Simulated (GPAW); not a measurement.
Runs of GPAW 26.7.0 on Sn. It takes space group I4_1/amd (No. 141, tetragonal). Conventional cell: a = 5.880 Å, b = 5.880 Å, c = 3.199 Å, α = 90.00°, β = 90.00°, γ = 90.00°. Sn (site symmetry -4m2) has 6 Sn at 3.05 to 3.20 Å as nearest neighbours. 

```tsv
task	level	potentials or basis	spin	cell	band path	band points	spin axis theta (degrees)	spin axis phi (degrees)	eigensolver	gap on the mesh (eV)	pressure (GPa)	relaxed volume (Å³/atom)
band structure	AM05	PAW data sets generated in the run's folder for this functional, pw	SOC, no magnetisation	as given	GXMGZPNZ1M,XP	80	90	45	-	-	-1.9	-
band structure	revTPSS	GPAW PAW data sets (gpaw-data 1.2.1), pw	SOC, no magnetisation	as given	GXMGZPNZ1M,XP	80	90	45	davidson	-	-2.2	-
relaxation of cell and atoms	BLYP+D4	PAW data sets generated in the run's folder for this functional, pw	off	relaxed	-	-	-	-	davidson	none	0.0	(b)
band structure	r2SCAN	GPAW PAW data sets (gpaw-data 1.2.1), pw	SOC, no magnetisation	as given	GXMGZPNZ1M,XP	80	0	0	-	-	(a)	-
relaxation of cell and atoms	MS2	GPAW PAW data sets (gpaw-data 1.2.1), pw	off	relaxed	-	-	-	-	-	none	0.0	26.47
```

Alike in all rows: k mesh 7 × 7 × 7; cutoff (eV) 600; smearing fermi-dirac 0.05 eV.

Question: Fill in the values left out.

Answer: (a) -0.5; (b) 28.21.

Caveats: spin-orbit coupling was added after a scalar SCF, so levels and gaps hold it while energy, forces, pressure and moments don't (some runs); this program's spin-orbit splittings come out too wide for heavy elements (some runs); the PAW data sets were made with another functional, which shifts forces and pressure a little (some runs); the real-space grid changes only in steps as the cell moves (some runs); pairwise dispersion overbinds metals, which lowers pressure and volume (some runs).

A k mesh can miss the band edges, and rows without SOC leave out spin-orbit coupling on Sn.

A gap of «none» marks a metal or a gap under the smearing width.

Wall time of the runs with 2 atoms in the input: AM05 band structure, 75 s; BLYP+D4 cell relaxation, 2.4 min; revTPSS band structure, 4.7 min; r2SCAN band structure, 6.1 min; MS2 cell relaxation, 13 min. They ran on one thread of Arm Neoverse V1 or Intel Xeon Platinum 8488C (Sapphire Rapids). This isn't a like-for-like benchmark. The hosts were shared with other jobs, which can slow a run.
